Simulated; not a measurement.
LaSe: pressure and energy less free atoms against volume per atom

Results calculated with an electronic-structure code, not measured. Periodic Kohn-Sham DFT of a crystal at fixed atoms; pressure and stress are positive in compression; the energy is the free energy less that of spherical unpolarised free atoms; site moments are those in the method's own spheres, positive along +z.

Cell of the first row (space group Fm-3m, No. 225):
```
LaSe
1.0
      0.0000     2.9623     2.9623
      2.9623     0.0000     2.9623
      2.9623     2.9623     0.0000
La Se
1 1
Direct
  0.00000 0.00000 0.00000
  0.50000 0.50000 0.50000
```

Settings of every row: method all-electron LAPW; functional PBEsol; relativity scalar; k mesh 7x7x7; filling fermi-dirac; smearing width 0.02 eV; basis error target 0.25 meV/atom; nucleus gaussian.

Atom start moment: 0 on all atoms.

Limits: no spin-orbit coupling on heavy atoms.

| row | volume per atom (Å³) | pressure (GPa) | energy less free atoms (eV/atom) |
| --- | --- | --- | --- |
| 1 | 25.994 | 4.172 | -6.5859 |
| 2 | 26.547 | 2.253 | -6.597 |
| 3 | 27.1 | 0.538 | -6.6017 |
| 4 | 27.377 | -0.249 | -6.602 |
| 5 | 27.653 | -0.994 | -6.6009 |
| 6 | 27.93 | -1.698 | -6.5986 |
| 7 | 28.206 | -2.363 | -6.595 |
| 8 | 28.759 | -3.586 | -6.5847 |
| 9 | 29.312 | ? | ? |

Question: what pressure and energy less free atoms should row 9 give?

Worked fit of pressure. Take u = (V_r/V)^(2/3) − 1 with V_r = 27.515 Å³ an atom, which is twice the finite (Eulerian) strain; such expansions in the strain, on which the Birch-Murnaghan equation of state is built, carry the rest volume and the bulk modulus. The shown rows have u = 0.03864, 0.02416, 0.01018, 0.00336, -0.00333, -0.00993, -0.0164, -0.02905. Least squares give pressure = −0.627 + 111.128 × u + 327.22 × u² + 284 × u³ GPa; a parabola predicts inner rows, each left out in turn, worse (root mean square 0.0029 against 0.00075 GPa). The rows lie off it by 0.000, 0.000, 0.000, 0.001, -0.001, 0.001, 0.000, 0.000. The pressure vanishes at u = 0.0056, or V = 27.29 Å³ an atom, and there the bulk modulus at fixed shape and fractions is B = −V dP/dV = (2/3)(1 + u) dP/du = 76.9 GPa. The withheld row has u = -0.0413, so the fit gives −0.627 + 111.128 × (-0.0413) + 327.22 × (-0.0413)² + 284 × (-0.0413)³ = -4.678 GPa.

The calculation gave -4.677 GPa. The fit lies 0.001 GPa (0.011 % of the column's range) below it, one unit of the last digit. This row lies beyond the range of the fit.

Worked fit of energy less free atoms. Take u = (V_r/V)^(2/3) − 1 with V_r = 27.515 Å³ an atom, which is twice the finite (Eulerian) strain; such expansions in the strain, on which the Birch-Murnaghan equation of state is built, carry the rest volume and the bulk modulus. The shown rows have u = 0.03864, 0.02416, 0.01018, 0.00336, -0.00333, -0.00993, -0.0164, -0.02905. Least squares give energy less free atoms = −6.60161 − 0.1591 × u + 14.614 × u² eV/atom; a straight line predicts inner rows, each left out in turn, worse (root mean square 0.005 against 5.9e-05 eV/atom). The rows lie off it by 0.0000, -0.0001, 0.0000, 0.0000, 0.0000, 0.0000, 0.0001, 0.0000. Its lowest point lies at u = 0.0054, or V = 27.29 Å³ an atom, and the curvature there gives the bulk modulus at fixed shape and fractions, B = (4/9)(1 + u)² E″(u)/V = 77.1 GPa. The withheld row has u = -0.0413, so the fit gives −6.60161 − 0.1591 × (-0.0413) + 14.614 × (-0.0413)² = -6.5701 eV/atom.

The calculation gave -6.5704 eV/atom. The fit lies 0.0003 eV/atom (0.95 % of the column's range) above it; its largest miss of a shown row is 0.0001 eV/atom. This row lies beyond the range of the fit.

Timing: 9 timed runs behind this (inputs of 2 atoms) took 6.4 to 24 s of wall time each (median 14 s), on one thread of Arm Neoverse V1 or Intel Xeon 6975P-C (Granite Rapids). Launch command: `dft run input.yaml --threads 1 --pin off --max-ram 3072MiB --backend cpu --events-out ev --progress --plain --runs-dir out`. The hosts were shared, and the program was a development build.
